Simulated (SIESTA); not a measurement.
# SiO2 under changes of volume

One of the cells (12.625 Å³/atom); the others are scaled copies at fixed shape and fractional positions:

```
Si O
1.0
     4.91497    0.00000    0.00000
    -2.45748    4.25649    0.00000
     0.00000    0.00000    5.43130
Si O
3 6
Cartesian
  2.3047 0.0000 1.8104
  -1.1523 1.9959 3.6209
  1.3051 2.2606 0.0000
  2.7648 2.4969 4.7892
  3.2374 0.6137 2.9788
  1.3702 1.1459 1.1683
  -1.0873 3.1105 2.4525
  0.7800 3.6428 0.6421
  0.3073 1.7596 4.2630
```

The cell comes from a database or a generator and needn't be the stable form of this composition.

* Program: SIESTA 5.4.2
* Functional: LDA
* Potentials or basis: PseudoDojo 0.4 standard (LDA files)
* Basis: DZP (energy shift 0.003 Ry)
* Grid cutoff: 800 Ry
* Energy shift: 0.003 Ry
* k mesh: 4 × 4 × 4
* Occupations: fermi-dirac, width 0.05 eV
* Spin: no spin polarisation

```tsv
volume (Å³/atom)	energy over the lowest point (meV/atom)	pressure (GPa)	gap on the mesh (eV)	largest force (eV/Å)
11.868	24.56	11.9	6.37	0.987
12.120	9.54	7.2	6.22	0.717
12.373	1.58	3.0	6.06	0.471
12.625	0.00	-0.9	5.91	0.246
12.878	4.18	-4.4	5.74	0.069
13.130	13.58	-7.5	5.58	0.180
13.383	?	?	?	?
```

Q: What does the run at 13.383 Å³/atom give?

A: Energy over the lowest point 27.69 meV/atom; pressure -10.3 GPa; gap on the mesh 5.41 eV; largest force 0.353 eV/Å.

Worked out: A Birch-Murnaghan fit of order 3 (a polynomial in V^(-2/3)) to the other rows has its minimum at 12.56 Å³/atom with B0 = V·E''(V) = 186 GPa and B' = 4.0 at fixed shape and positions, which overstates the stiffness. It gives 27.72 meV/atom at 13.383 Å³/atom, against the run's 27.69, and -dE/dV = -10.4 GPa, against -10.3. A straight line through the other rows of the gap, of slope -7.83 eV per unit of ln V, extrapolates to 5.44 eV, against the run's 5.41.

Energies are extrapolated to zero smearing.

Caveats: the basis of atomic orbitals isn't converged, which shifts pressures, moduli and gaps.

A mesh can miss the band edges.

Time and hardware: 7 timed runs behind this (LDA single point; inputs of 9 atoms) needed 88 s to 1.8 min of wall time each (median 97 s), on one thread of Arm Neoverse V1. Launch command of the longest: `siesta SiO2.fdf > SiO2.out 2>&1`. The hosts were shared with other jobs, which can slow a run.
